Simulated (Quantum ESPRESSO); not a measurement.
Runs of Quantum ESPRESSO 7.5 on HfS2. The structure is trigonal, space group P-3m1 (No. 164). Conventional cell: a = 3.640 Å, b = 3.640 Å, c = 6.056 Å, α = 90.00°, β = 90.00°, γ = 120.00°. Hf (site symmetry -3m) has 6 S at 2.54 Å as nearest neighbours. S (site symmetry 3m) is surrounded by 3 Hf at 2.54 Å. The cell is a database's computed one.

| level | potentials or basis | form of the LDA correlation | pressure (GPa) | largest force (eV/Å) |
| --- | --- | --- | --- | --- |
| PBE | PseudoDojo 0.4.1 SR PBE standard | - | 1.7 | (a) |
| LDA | PseudoDojo 0.4.1 SR LDA standard | PW92 | (c) | 0.30 |
| WC | PseudoDojo 0.4.1 SR PBE standard | - | -1.0 | 0.04 |
| PBEsol | PseudoDojo 0.4.1 SR PBEsol standard | - | (b) | 0.04 |
| BLYP | PseudoDojo 0.4.1 SR PBE standard | - | 5.5 | 0.43 |

Alike in all rows: task dielectric tensor; no spin polarisation; cell as given; k mesh 8 × 8 × 4, shifted; cutoff (eV) 789; smearing fermi-dirac 0.05 eV.

Question: Estimate the missing entries.

Answer: (a) 0.20; (b) -1.6; (c) -4.6.

Caveats: this functional lacks dispersion, which binds the layers, so the pressure and a relaxed spacing across them are unreliable (some runs); the cell is more than 3 GPa from zero pressure, which shifts response properties (some runs); the potentials were made for another functional, which shifts forces and pressure (some runs).

Cost: 5 timed runs behind this (inputs of 3 atoms) took 14 to 18 min of wall time each (median 16 min), on one thread of Intel Xeon at 2.5 GHz (Skylake/Cascade Lake). The hosts were shared with other jobs, which can slow a run.
